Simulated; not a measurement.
# PbO: a relaxation, part 3 of 3

This session takes PbO and sets out to relax the bulk.

DFT PBE+D3(BJ), scalar-relativistic, plane waves, PAW. Earlier steps stand in the parts before.

## (4) Second relaxation

The input, input.yaml:

```yaml
crystal:
  lattice:
    - [5.5453366206, 0.0, 0.0]
    - [0.0, 5.8859946815, 0.0]
    - [0.0, 0.0, 4.7916507352]
  atoms:
    - { symbol: O, position: [0.089051711, 0.3598731612, 0.8097806306] }
    - { symbol: O, position: [0.589051711, 0.6401268388, 0.8097806306] }
    - { symbol: O, position: [0.410948289, 0.3598731612, 0.3097806306] }
    - { symbol: O, position: [0.910948289, 0.6401268388, 0.3097806306] }
    - { symbol: Pb, position: [0.4891285824, 0.2680949606, 0.8097533694] }
    - { symbol: Pb, position: [0.9891285824, 0.7319050394, 0.8097533694] }
    - { symbol: Pb, position: [0.5108714176, 0.7319050394, 0.3097533694] }
    - { symbol: Pb, position: [0.0108714176, 0.2680949606, 0.3097533694] }
basis:
  ecutwfc: 420
kpoints:
  mp_grid: { grid: [6, 6, 6] }
hamiltonian:
  xc: pbe
  dispersion: d3bj
scf:
  occupations: { method: gaussian, width: 0.02 }
output:
  forces: true
  stress: true
  eigenvalues: true
relax:
  adjacent_minimum: "off"
  f_tol: 0.005
  max_steps: 80
  cell: { stress_tol: 0.05 }
```

Launch:

```sh
$ dft run input.yaml --threads 4 --pin off --max-ram 10240MiB --backend cpu --events-out ev --progress --plain --runs-dir out
```

What it wrote:

```text
Warning: RAYON_NUM_THREADS=4 ignored (pool sized by the plan → 4); use --threads N
Engine: dft, x86_64-unknown-linux-gnu
Pseudopotentials: kind: paw
Pseudopotential: O, paw, valence charge 6, recommended cutoff 420 eV (normal), O.paw
Pseudopotential: Pb, paw, valence charge 14, recommended cutoff 420 eV (normal), Pb.paw
Functional definition: PBE
  parameter kappa = 0.804
  parameter beta = 0.06672455060314922
  exchange = pbe_x(kappa = kappa, mu = beta*pi^2/3)
  correlation = pbe_c(beta = beta)
Crystal: 8 atoms, lattice volume = 156.399 Å³
Basis set: ecut = 420 eV, 3037 PW (Γ), exchange–correlation on 80×80×72 points (8 copies of the dense FFT grid, shifted against one another)
Bands: 48, of which v1, the nominal top of the filled ones, is band 40 counted from 1 (39 counted from 0)
Symmetry: 4 space group operations
Space group: Pca21 (ITA 29), of the structure as read, at distance tolerance 5.4e-5 Å
k-points: 64 of 216 (time reversal used)
Non-local potential: O, projectors of the file, l = 0: 2, l = 1: 2, l = 2: 1
Non-local potential: Pb, projectors of the file, l = 0: 2, l = 1: 2, l = 2: 2, l = 3: 2
PAW form: soft (Blöchl's): semilocal exchange-correlation on the pseudo side does not see the compensation charge
PAW one-centre angular grid: O, 110 points (default); XC on 64 Gauss nodes
PAW one-centre angular grid: Pb, 590 points (default); XC on 64 Gauss nodes
Initial density: superposition of atomic densities (neutral atoms: chi_scale 0, normalization atom), corrected by the library's trained network
Initial wavefunctions: pseudopotential atomic-orbital guess
Functional: x = pbe(κ = 0.804, μ = 0.2195149727645171), c = pbe(β = 0.06672455060314922)
SCF iter   1: F=—  HF=-49896.005064 eV  |F-HF|=—  |Δ(HF+E_count)|=         —  Δρ=1.39e-3  dr2=1.96e-3  ethr=1.77e-3  ⟨swp⟩=7.5  Hψ=13761  notcnv=0
preconditioner: auto → Resta (q_TF=auto, 2.440 Å⁻¹)  ε∞=4.0  [insulator: Δε(μ)=2.053 eV  Ē_g=15.248 eV  σ=0.020 eV  W_gap=1.00  n_scr=34 (ndim 8)  ℏωp=26.6 eV  f_vac=0.006  D(μ)=0.00/eV (n_scr^D=0)  ε∞_Penn≈4.0]
SCF iter   2: F=—  HF=-49896.007838 eV  |F-HF|=—  |Δ(HF+E_count)|=   2.77e-3  Δρ=7.76e-4  dr2=6.73e-4  ethr=2.45e-6  ⟨swp⟩=3.0  Hψ=6992  notcnv=0  defer=181
SCF iter   3: F=—  HF=-49896.008377 eV  |F-HF|=—  |Δ(HF+E_count)|=   5.39e-4  Δρ=2.71e-4  dr2=1.06e-4  ethr=8.41e-7  ⟨swp⟩=2.4  Hψ=4623  notcnv=0  defer=181
SCF iter   4: F=—  HF=-49896.008389 eV  |F-HF|=—  |Δ(HF+E_count)|=   1.18e-5  Δρ=7.61e-5  dr2=1.10e-5  ethr=1.33e-7  ⟨swp⟩=2.0  Hψ=3663  notcnv=0  defer=181
SCF iter   5: F=—  HF=-49896.008473 eV  |F-HF|=—  |Δ(HF+E_count)|=   8.38e-5  Δρ=1.66e-5  dr2=3.24e-7  ethr=1.38e-8  ⟨swp⟩=2.0  Hψ=3885  notcnv=0  defer=181
SCF iter   6: F=-49896.008473 eV  HF=-49896.008473 eV  |F-HF|=1.89e-9  |Δ(HF+E_count)|=   4.31e-7  Δρ=3.27e-6  dr2=1.61e-8  ethr=1.25e-10  ⟨swp⟩=10.5  Hψ=15833  notcnv=0
SCF 1 converged in 6 iterations: F = -49896.008473 eV  dr2 = 1.61e-8
relax step   1: F+E_penalty+E_count = -49896.00847350 eV  Δ(F+E_penalty+E_count) = +0.000e0 eV  max|allowed force component| = 1.211e-3 eV/Å  Δτ_max = 0.0000 Å  P = -0.018 GPa  Ω = 156.399 Å³  (6 SCF iters, dr2 threshold 1.00e-7 eV, accepted)
Initial density: handed on by an earlier stage of this run
Initial wavefunctions: pseudopotential atomic-orbital guess (no wavefunctions were taken with the density)
iter 1 solved again at ethr=8.89e-8 eV; its pass at ethr=3.10e-3 eV (dr2=7.11e-5 eV) is discarded
SCF iter   1: F=—  HF=-49896.008395 eV  |F-HF|=—  |Δ(HF+E_count)|=         —  Δρ=2.73e-6  dr2=7.85e-9  ethr=8.89e-8  ⟨swp⟩=4.0  Hψ=22995  notcnv=0
eigensolver tolerance schedule: the retry pair's looser diagonalisation over-reported the residual by 9059.11 of it (diagonalisation noise at 0.35 of the residual, at the tolerance the schedule requests for it); recorded, not acted on — ethr = c·dr2/N_el stays at c = 1.0e-1
preconditioner: auto → Resta (q_TF=auto, 2.440 Å⁻¹)  ε∞=4.0  [insulator: Δε(μ)=2.051 eV  Ē_g=15.248 eV  σ=0.020 eV  W_gap=1.00  n_scr=34 (ndim 8)  ℏωp=26.6 eV  f_vac=0.005  D(μ)=0.00/eV (n_scr^D=0)  ε∞_Penn≈4.0]
SCF iter   2: F=—  HF=-49896.008474 eV  |F-HF|=—  |Δ(HF+E_count)|=   7.85e-5  Δρ=2.41e-6  dr2=8.93e-9  ethr=9.81e-12  ⟨swp⟩=4.0  Hψ=8676  notcnv=0
SCF iter   3: F=—  HF=-49896.008474 eV  |F-HF|=—  |Δ(HF+E_count)|=   1.79e-9  Δρ=1.21e-6  dr2=2.36e-9  ethr=9.81e-12  ⟨swp⟩=2.0  Hψ=3653  notcnv=0
SCF iter   4: F=—  HF=-49896.008474 eV  |F-HF|=—  |Δ(HF+E_count)|=   2.82e-9  Δρ=6.66e-7  dr2=6.70e-10  ethr=2.95e-12  ⟨swp⟩=2.0  Hψ=4481  notcnv=0
SCF iter   5: F=—  HF=-49896.008474 eV  |F-HF|=—  |Δ(HF+E_count)|=  7.28e-12  Δρ=4.18e-7  dr2=2.23e-10  ethr=1.00e-12  ⟨swp⟩=1.3  Hψ=3108  notcnv=0
SCF iter   6: F=-49896.008474 eV  HF=-49896.008474 eV  |F-HF|=2.91e-11  |Δ(HF+E_count)|=  1.46e-11  Δρ=1.94e-7  dr2=4.73e-11  ethr=1.00e-12  ⟨swp⟩=5.0  Hψ=12040  notcnv=0
SCF 2 converged in 6 iterations: F = -49896.008474 eV  dr2 = 4.73e-11
relax step   2: F+E_penalty+E_count = -49896.00847351 eV  Δ(F+E_penalty+E_count) = -8.411e-9 eV  max|allowed force component| = 1.233e-3 eV/Å  Δτ_max = 0.0000 Å  P = -0.018 GPa  Ω = 156.399 Å³  stress off target by 2.60e-2 GPa  SCF on the basis re-selected at this cell (its energy is not comparable with the rows above)  (6 SCF iters)
basis re-selected at this cell: Δ(F+E_penalty+E_count) = -8.411e-9 eV, ΔP = -0.000 GPa vs the last step (what re-selecting the basis moved, of the pressure what is left beyond the Pulay correction that the steps carried, after the strain that the cell walked since its last selection, with what the two solves' SCF thresholds leave and, on support functions, any second-order correction that the steps lacked; it is no measure of the basis error at this ecutwfc). This SCF's stress stands 2.60e-2 GPa from its target on what of the cell is left free (relax.cell.stress_tol is 5.00e-2 GPa) and its largest allowed force component is 1.23e-3 eV/Å (relax.f_tol is 5.00e-3 eV/Å): within both
SCF converged after 6 iterations
Free energy (F): -49896.008474 eV
Harris-Foulkes:  -49896.008474 eV  (|F-HF|=2.91e-11)
Internal energy: -49896.008474 eV  (E = F + TS)
E sigma→0 (E₀):  -49896.008474 eV
Fermi energy:    9.120055 eV
--- Per-component energies (eV) ---
  E_band       = -192.106397
  E_kinetic    = 1851.368509
  E_local      = -6063.010509  (includes V_loc(G=0)·N_el)
  E_nonlocal   = 1595.476945
  E_hartree    = 2404.996937
  E_xc         = -1177.866640
  E_vxc        = -905.751869  (∫ρ·V_xc dr)
  E_paw        = -42253.983902  (= ΣΔE_a)
  E_vpaw       = -1480.193242  (= ΣTr[D̂ρ^β])
  E_aug_tail   = 0.009635  (compensation charges beyond the density's cutoff)
  E_ewald      = -6251.046119
  E_disp       = -1.953328  (pairwise vdW)
  E_smearing   = -0.000000  (= −TS)
  E_closure    = -0.000000  (closes the sum)
  Σ components = -49896.008474   (vs F -49896.008474, Δ=0.00e0)
--- Forces (eV/Å), atoms counted from 1 ---
  atom   1  O     -0.00042752    -0.00013177    -0.00003059
  atom   2  O     -0.00042752     0.00013177    -0.00003059
  atom   3  O      0.00042752    -0.00013177    -0.00003059
  atom   4  O      0.00042752     0.00013177    -0.00003059
  atom   5  Pb     0.00123280     0.00105055     0.00003061
  atom   6  Pb     0.00123280    -0.00105055     0.00003061
  atom   7  Pb    -0.00123280    -0.00105055     0.00003061
  atom   8  Pb    -0.00123280     0.00105055     0.00003061
  max |Σ_I F_I| component: 1.13e-7 eV/Å
--- Stress (GPa, compression-positive) ---
       -0.015681       0.000000       0.000000
        0.000000      -0.025999       0.000000
        0.000000       0.000000      -0.012630
  P = ⅓ Tr σ = -0.0181 GPa (-0.181 kbar)
--- Band table (eV; the first three rows and the last of 64) ---
  k-point 0: bands = ["-9.3385", "-9.2917", "-9.2026", "-9.1193", "-7.4211", "-7.3703", "-7.3552", "-7.3494", "-7.3271", "-7.2927", "-7.2744", "-7.2193", "-7.2066", "-7.1867", "-7.1517", "-7.1505", "-7.1416", "-7.1355", "-7.1201", "-7.1054", "-7.0829", "-6.1230", "-6.1048", "-6.0081", "1.4038", "1.7678", "1.9173", "2.6532", "3.7194", "4.2779", "4.2841", "5.4060", "5.6326", "6.1342", "6.2319", "6.2957", "6.8661", "6.8861", "7.7031", "8.0177", "11.4895", "11.9900", "12.6410", "13.4467", "13.7353", "14.0276", "15.1431", "15.2058"]
  k-point 1: bands = ["-9.2805", "-9.2551", "-9.1759", "-9.0954", "-7.4039", "-7.3608", "-7.3431", "-7.3417", "-7.3177", "-7.2851", "-7.2799", "-7.2239", "-7.2109", "-7.1946", "-7.1608", "-7.1563", "-7.1446", "-7.1428", "-7.1280", "-7.1257", "-7.0787", "-6.1460", "-6.1450", "-6.1295", "1.2283", "1.4845", "1.8512", "2.1209", "4.3147", "4.3331", "4.5747", "5.7969", "5.9448", "6.0461", "6.1626", "6.3103", "6.7862", "7.3165", "7.5229", "8.0188", "11.5480", "12.1490", "12.4834", "13.4219", "13.5736", "13.9223", "14.4955", "15.1585"]
  k-point 2: bands = ["-9.1739", "-9.1513", "-9.1257", "-9.0512", "-7.3563", "-7.3369", "-7.3282", "-7.3034", "-7.2973", "-7.2870", "-7.2680", "-7.2331", "-7.2174", "-7.2133", "-7.1916", "-7.1852", "-7.1707", "-7.1515", "-7.1492", "-7.1460", "-7.0295", "-6.4812", "-6.1913", "-6.1826", "0.9236", "1.0312", "1.6549", "1.6738", "4.5716", "4.6135", "5.4890", "5.7710", "6.0158", "6.1124", "6.6178", "6.6715", "7.1356", "7.1705", "7.6867", "8.0242", "11.7650", "12.4519", "12.6394", "12.8286", "13.3992", "13.4860", "13.8476", "14.2975"]
  k-point 63: bands = ["-9.0356", "-9.0356", "-9.0356", "-9.0356", "-7.3397", "-7.3397", "-7.3397", "-7.3397", "-7.2869", "-7.2869", "-7.2869", "-7.2869", "-7.1705", "-7.1705", "-7.1705", "-7.1705", "-7.1375", "-7.1375", "-7.1375", "-7.1375", "-6.6351", "-6.6351", "-6.6351", "-6.6351", "0.8645", "0.8645", "0.8645", "0.8645", "6.0739", "6.0739", "6.0739", "6.0739", "6.7199", "6.7199", "6.7199", "6.7199", "7.6270", "7.6270", "7.6270", "7.6270", "10.5322", "10.5322", "10.5322", "10.5322", "14.9038", "14.9038", "14.9038", "14.9038"]
--- Relaxed structure (1 steps of the walk, 1 accepted, 1 SCFs on fresh bases) ---
  F+E_penalty+E_count = -49896.00847351 eV   max|allowed force component| = 1.233e-3 eV/Å   (the final SCF, on the basis selected at the relaxed cell)
  cell:  # Å, volume = 156.3986 Å³
    - [5.5453366206, 0.0, 0.0]
    - [0.0, 5.8859946815, 0.0]
    - [0.0, 0.0, 4.7916507352]
  atoms:
    - { symbol: O, position: [0.089051711, 0.3598731612, 0.8097806306] }
    - { symbol: O, position: [0.589051711, 0.6401268388, 0.8097806306] }
    - { symbol: O, position: [0.410948289, 0.3598731612, 0.3097806306] }
    - { symbol: O, position: [0.910948289, 0.6401268388, 0.3097806306] }
    - { symbol: Pb, position: [0.4891285824, 0.2680949606, 0.8097533694] }
    - { symbol: Pb, position: [0.9891285824000001, 0.7319050394, 0.8097533694] }
    - { symbol: Pb, position: [0.5108714176, 0.7319050394, 0.3097533694] }
    - { symbol: Pb, position: [0.0108714176, 0.2680949606, 0.3097533694] }
```

It took 20 s on 4 threads of Intel Xeon Platinum 8488C (Sapphire Rapids), shared host; peak memory 0.74 GiB.

The steps of the relaxation:

| step | energy from step 1 (eV/cell) | largest force component (eV/Å) | pressure (GPa) | volume (Å³) |
| --- | --- | --- | --- | --- |
| 1 | 0.0000 | 0.0012 | -0.02 | 156.40 |
| 2 | 0.0000 | 0.0012 | -0.02 | 156.40 |

Step 1 is the start. Step 2 repeats the geometry before it on a plane-wave basis chosen anew for that cell, so its energy need not be comparable with the rows above.

|  | before | after | change |
| --- | --- | --- | --- |
| a (Å) | 5.545 | 5.545 | 0.0 % |
| b (Å) | 5.886 | 5.886 | 0.0 % |
| c (Å) | 4.792 | 4.792 | 0.0 % |
| volume (Å³/atom) | 19.55 | 19.55 | 0.0 % |
| shortest distance (Å) | 2.259 | 2.259 | 0.0 % |
| space group (0.01 Å) | Pbcm | Pbcm | same |

## (5) Outcome

The summary covers parts 1 to 3. Changes of volume or cell count from the first structure of part 1.

| quantity | value |
| --- | --- |
| bulk: relaxed cell | a = 5.886 Å, b = 5.545 Å, c = 4.792 Å, α = 90.00°, β = 90.00°, γ = 90.00° |
| bulk: space group (0.01 Å) | Pbcm (No. 57) |
| bulk: volume | 19.55 Å³/atom |

What this shows: Relaxation lowered the bulk's volume by 16.8 %. The shape changed too: the edges of the input's cell moved by -4.2, -1.2, -12.1 %. These runs have no spin-orbit coupling; with Pb it would split and shift bands.
